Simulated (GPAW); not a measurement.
Runs of GPAW 26.7.0 on AlNi. Symmetry: Cmmm, No. 65, orthorhombic system. Conventional cell: a = 3.877 Å, b = 3.906 Å, c = 3.099 Å, α = 90.00°, β = 90.00°, γ = 90.00°. Around Ni (site symmetry mmm) lie 8 Al at 2.48 to 2.49 Å and 4 Ni at 2.75 Å. Al (site symmetry mmm) is surrounded by 8 Ni at 2.48 to 2.49 Å and 4 Al at 2.75 Å. The cell comes from a database or a generator and needn't be the stable form of this composition.

| task | level | potentials or basis | U | cell | k mesh | optimizer | fmax | max steps | convergence | ranks | mesh quality | gap on the mesh (eV) | pressure (GPa) | moment (μB) | relaxed volume (Å³/atom) |
| --- | --- | --- | --- | --- | --- | --- | --- | --- | --- | --- | --- | --- | --- | --- | --- |
| relaxation of cell and atoms | PBEsol | PAW data sets generated in the run's folder for this functional, pw | - | relaxed | 6 × 6 × 6 | BFGS | 0.02 eV/Å | 60 | density=1e-05 forces=0.0001 | - | coarse | none | 0.0 | 0.00 | 11.83 |
| band structure | PBEsol+U | PAW data sets generated in the run's folder for this functional, pw | Ni d U = 6 eV | as given | 7 × 7 × 6 | - | - | - | - | - | not flagged | - | (c) | 0.27 | - |
| band structure | LDA | the program's PAW data sets (release 1.2.1) made for this functional, pw | - | as given | 6 × 6 × 6 | - | - | - | - | - | coarse | - | -4.3 | 0.00 | - |
| band structure | PBEsol+U | PAW data sets generated in the run's folder for this functional, pw | Ni d U = 2 eV | as given | 7 × 7 × 6 | - | - | - | - | - | not flagged | - | 0.0 | (a) | - |
| relaxation of cell and atoms | PBEsol+D3(BJ) | PAW data sets generated in the run's folder for this functional, pw | - | relaxed | 6 × 6 × 6 | BFGS | 0.02 eV/Å | 60 | density=1e-05 forces=0.0001 | - | coarse | none | -0.1 | 0.00 | 11.46 |
| band structure | PBEsol | PAW data sets generated in the run's folder for this functional, pw | - | as given | 6 × 6 × 6 | - | - | - | - | - | coarse | - | (b) | 0.00 | - |
| band structure | PBEsol+U | PAW data sets generated in the run's folder for this functional, pw | Ni d U = 8 eV | as given | 7 × 7 × 6 | - | - | - | - | - | not flagged | - | 1.8 | 0.42 | - |

Alike in all rows: spin collinear, ferromagnetic start; cutoff (eV) 600; smearing fermi-dirac 0.05 eV.

Task: Fill in the values left out.

Result: (a) 0.12; (b) 1.5; (c) -1.5.

Caveats: some runs use coarse meshes; the stock nickel data set gives pressures a few GPa off other programs; the U is typed as a test and isn't derived for this compound (some runs); each step starts from the last one's moments, so a moment once lost doesn't come back (some runs); the real-space grid changes only in steps as the cell moves (some runs); pairwise dispersion overbinds metals, which lowers pressure and volume (some runs).

A k mesh can miss the band edges.

A gap of «none» marks a metal or a gap under the smearing width.

Not every run made on this cell is shown here.

Wall time of the runs with 2 atoms in the input: LDA band structure, 51 s; PBEsol band structure, 56 s; PBEsol+U band structure (3 runs), 63 to 71 s each; PBEsol+D3(BJ) cell relaxation, 2.7 min; PBEsol cell relaxation, 3.1 min. They ran on one thread of Arm Neoverse V2 or Intel Xeon Platinum 8488C (Sapphire Rapids). Each time covers all that its run computed. The hosts were shared, so the times are rough.
